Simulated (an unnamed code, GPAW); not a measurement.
# TaRu: programs and potentials compared

```xyz
2
Lattice="3.1870 0.0000 0.0000 0.0000 3.1870 0.0000 0.0000 0.0000 3.1870" Properties=species:S:1:pos:R:3 pbc="T T T"
Ta    1.5935    1.5935    1.5935
Ru    0.0000    0.0000    0.0000
```

Alike in all runs: task band structure; functional PBEsol; k mesh 8 × 8 × 8; occupations fermi-dirac, width 0.05 eV; no spin polarisation; no spin-orbit coupling. Pressure is positive in compression and, in plane waves, holds the error of the finite cutoff, which the unnamed code's Pulay term estimates and takes out.

| program and potentials | plane-wave cutoff (eV) | notes | band gap (eV) | pressure (GPa) |
| --- | --- | --- | --- | --- |
| GPAW, PAW data sets generated for this functional | 600 | - | no gap | -10.56 |
| unnamed code, PAW datasets made for the crystal | 260 | - | no gap | -10.59 |
| unnamed code, all-electron LAPW, scalar-relativistic | - | - | no gap | -10.59 |

None finds a gap. The pressure spans -10.59 (unnamed code, PAW datasets made for the crystal) to -10.56 GPa (GPAW, PAW data sets generated for this functional), with all-electron results at -10.59. The cell lies far from this level's equilibrium.

The functional is the same throughout but for its coding, so the spread measures potentials, basis and numerics; runs on potential files found faulty are left out.

Wall-clock times with 2 atoms in the input: PBEsol band structure in the unnamed code (2 runs), 24 to 62 s each. They ran on one thread of various Arm Neoverse and Intel Xeon processors. The times give a sense of scale. The hosts were shared, so the times are rough. The unnamed code was a development build.
